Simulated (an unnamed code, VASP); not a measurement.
# Two plane-wave programs on HCl

INCAR

```
SYSTEM = HCl
PREC = Accurate
ENCUT = 520
EDIFF = 1E-6
ISMEAR = 0
SIGMA = 0.1
LREAL = .False.
LASPH = .True.
NELM = 60
ALGO = Fast
ISIF = 2
LWAVE = .False.
LCHARG = .False.
GGA = PE
IVDW = 12
NBANDS = 11
```

KPOINTS

```
Automatic mesh
0
Gamma
  6 6 6
  0 0 0
```

POSCAR

```
HCl
1.0
    0.0000000000      2.7375000000      2.7375000000
    2.7375000000      0.0000000000      2.7375000000
    2.7375000000      2.7375000000      0.0000000000
H Cl
1 1
Direct
    0.0000000000      0.0000000000      0.0000000000
    0.5000000000      0.5000000000      0.5000000000
```

Input for the unnamed code:

```yaml
crystal:
  lattice:
    - [0.0, 2.7375, 2.7375]
    - [2.7375, 0.0, 2.7375]
    - [2.7375, 2.7375, 0.0]
  atoms:
    - { symbol: H, position: [0.0, 0.0, 0.0] }
    - { symbol: Cl, position: [0.5, 0.5, 0.5] }
basis:
  ecutwfc: 420
kpoints:
  mp_grid: { grid: [6, 6, 6] }
hamiltonian:
  xc: pbe
  dispersion: d3bj
scf:
  occupations: { method: gaussian, width: 0.1 }
output:
  forces: true
  stress: true
  eigenvalues: true
```

The real solid is made of molecules; this cell is a model form.

Alike in both runs: task single point; functional PBE; dispersion D3(BJ); k mesh 6 × 6 × 6; occupations gaussian, width 0.1 eV; no spin polarisation.

|  | VASP | unnamed code |
| --- | --- | --- |
| version | VASP 6.6.1 | unnamed code |
| potentials or method | VASP PAW PBE potentials, release 64 (H, Cl) | scalar-relativistic, plane waves, PAW |
| plane-wave cutoff (eV) | 520 | 420 |
| valence electrons in the cell | 8 | 8 |

|  | VASP | unnamed code | unnamed code less VASP |
| --- | --- | --- | --- |
| gap on the k mesh at the Fermi level (eV) | none | none | - |
| pressure (GPa) | -9.8 | -9.8 | +0.07 |

A gap of «none» marks a metal or a gap that the smearing closes. The functional is the same, so the differences come from potentials, cutoffs and numerics.

Caveats: pairwise dispersion overbinds metals, which lowers pressure and volume.

How long it took:

|  | unnamed code | VASP |
| --- | --- | --- |
| wall time | 0.9 s | not given |
| run on | 1 thread | 1 core |
| processor | Arm Neoverse V2 | Intel Xeon Platinum 8375C (Ice Lake) |
| launch command | `dft run input.yaml --threads 1 --pin off --max-ram 2560MiB --backend cpu --events-out ev --progress --plain --runs-dir out` | `mpirun -np 1 vasp_std > vasp.out` |

Each time is that of a single run on a host shared with other jobs, which can slow it. A time includes anything else that the run computed. The unnamed code was a development build.
